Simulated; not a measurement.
Bi₂Te₂S, space group R-3m, a scan of one input key

Program: an electronic-structure code through its Python package.

`run_edit.py`
```python
# -*- coding: utf-8 -*-
"""Keys set on an Input object, for Bi2Te2S."""

import warnings

import dft as az

SETTINGS = {
    "functional": "pbesol",
    "cutoff": 420,
    "mesh": (6, 6, 6),
    "smearing": "fixed",
}

warnings.simplefilter("ignore", az.DeckWarning)

lattice = az.Lattice.of(
    [2.162715, 1.248644, 10.023595],
    [-2.162715, 1.248644, 10.023595],
    [0.0, -2.497289, 10.023595],
)
sites = [
    ("Bi", [0.608, 0.608, 0.608]),
    ("Bi", [0.392, 0.392, 0.392]),
    ("Te", [0.212, 0.212, 0.212]),
    ("Te", [0.788, 0.788, 0.788]),
    ("S", [0.0, 0.0, 0.0]),
]
bi2te2s = az.Crystal(lattice=lattice)
for symbol, position in sites:
    bi2te2s = bi2te2s.atom(symbol, position)

setup = (
    bi2te2s.calculation()
    .functional(SETTINGS["functional"])
    .pseudopotentials("paw")
    .basis(SETTINGS["cutoff"])
    .kpoints(mesh=SETTINGS["mesh"], center="gamma")
    .occupations(SETTINGS["smearing"])
    .band_table()
)
typed = setup.input()
rows = []
for value in [4, 6, 9]:
    edited = typed.set(az.key.basis.ecutrho_ratio, value)
    rep = az.Session.from_dict(edited).plan().execute().report
    rows.append((value, rep["free_energy_ev"], rep["n_iterations"], len(rep["eigenvalues_ev"][0]) if "eigenvalues_ev" in rep else 0))
print(" density ratio            F eV      iterations    bands listed")
for row in rows:
    print(f"{str(row[0]):>14s}  {row[1]:14.5f}  {row[2]:14d}  {row[3]:14d}")
print(edited.to_yaml())
```

```console
$ python run_edit.py
 density ratio            F eV      iterations    bands listed
             4    -39173.19218               7              40
             6    -39173.19214               7              40
             9    -39173.19212               7              40
crystal:
  lattice:
    - [2.162715, 1.248644, 10.023595]
    - [-2.162715, 1.248644, 10.023595]
    - [0.0, -2.497289, 10.023595]
  atoms:
    - { symbol: Bi, position: [0.608, 0.608, 0.608] }
    - { symbol: Bi, position: [0.392, 0.392, 0.392] }
    - { symbol: Te, position: [0.212, 0.212, 0.212] }
    - { symbol: Te, position: [0.788, 0.788, 0.788] }
    - { symbol: S, position: [0.0, 0.0, 0.0] }
basis:
  ecutwfc: 420.0
  ecutrho_ratio: 9
kpoints:
  mp_grid:
    grid: [6, 6, 6]
    shift: [0.0, 0.0, 0.0]
hamiltonian:
  xc: pbesol
  pseudopotentials:
    kind: paw
scf:
  occupations:
    method: fixed
output:
  eigenvalues: true
```

Total energies depend on the potentials; only differences at equal settings carry meaning. A total without «per atom» is that of the cell as typed. Spin-orbit coupling, which matters for elements this heavy, is left out. The starting cell is as deposited in a crystallographic database; the results hold for this polymorph, which needn't be the stable one. The whole script took 30 s on 1 thread of Arm Neoverse V1 (shared host), peak memory 0.66 GiB.
